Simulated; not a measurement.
Crystal: TiClO.

```
Ti Cl O
1.0
     3.38000    0.00000    0.00000
     0.00000    3.79000    0.00000
     0.00000    0.00000    8.03000
Ti Cl O
2 2 2
Direct
  0.50000 0.00000 0.87800
  0.00000 0.50000 0.12200
  0.00000 0.00000 0.68000
  0.50000 0.50000 0.32000
  0.00000 0.00000 0.06500
  0.50000 0.50000 0.93500
```

* Program: an electronic-structure code
* Task: relaxation of cell and atoms
* Functional: r2SCAN
* Potentials or basis: built-in PAW
* Cutoff: 500 eV (not typed: the program's choice for these potentials)
* k mesh: 8 × 7 × 4
* Occupations: fermi-dirac, width 0.05 eV
* Spin: no spin polarisation

At the start: volume 17.14 Å³/atom.

**Question.** Where does the relaxation end?

**Answer.** It ends after 13 steps and the volume is 16.86 Å³/atom (-1.7 %); space group Pmmn (No. 59, to 0.05 Å).

Step by step:
```tsv
step	energy change (eV)	largest force (eV/Å)	volume (Å³)
1	0.0000	1.6952	102.87
2	-0.2826	0.2198	99.01
3	-0.3150	0.1717	100.44
4	-0.3151	0.1544	101.41
5	-0.3217	0.0796	101.70
6	-0.3327	0.2086	101.73
7	-0.3458	0.2792	102.76
8	-0.3686	0.4102	103.79
9	-0.4376	0.2565	103.90
10	-0.4582	0.1073	101.40
11	-0.4608	0.0444	100.94
12	-0.4610	0.0023	101.16
13	-0.4603	0.0024	101.16
```

Final structure:
```
CELL_PARAMETERS angstrom
3.24595 0.00000 0.00000
0.00000 3.96734 0.00000
0.00000 0.00000 7.85541
ATOMIC_POSITIONS crystal
Ti 0.50000 0.00000 0.90840
Ti 0.00000 0.50000 0.09160
Cl 0.00000 0.00000 0.68226
Cl 0.50000 0.50000 0.31774
O 0.00000 0.00000 0.07566
O 0.50000 0.50000 0.92434
```

Caveat: the plane-wave basis is chosen anew once the cell has moved, so the energies of steps on either side of that aren't comparable; the PAW data sets come from PBE, with cores solved anew for the run's functional, which leaves a small shift of forces and pressure.

Run time: the r2SCAN cell relaxation behind this (6 atoms in its input) took 3.5 min of wall time on 2 threads of Arm Neoverse V2, with a peak memory of 0.68 GiB. Launch command: `dft run input.yaml --threads 2 --pin off --max-ram 5632MiB --backend cpu --events-out ev --progress --plain --runs-dir out`. The host was shared with other jobs. The program was a development build.
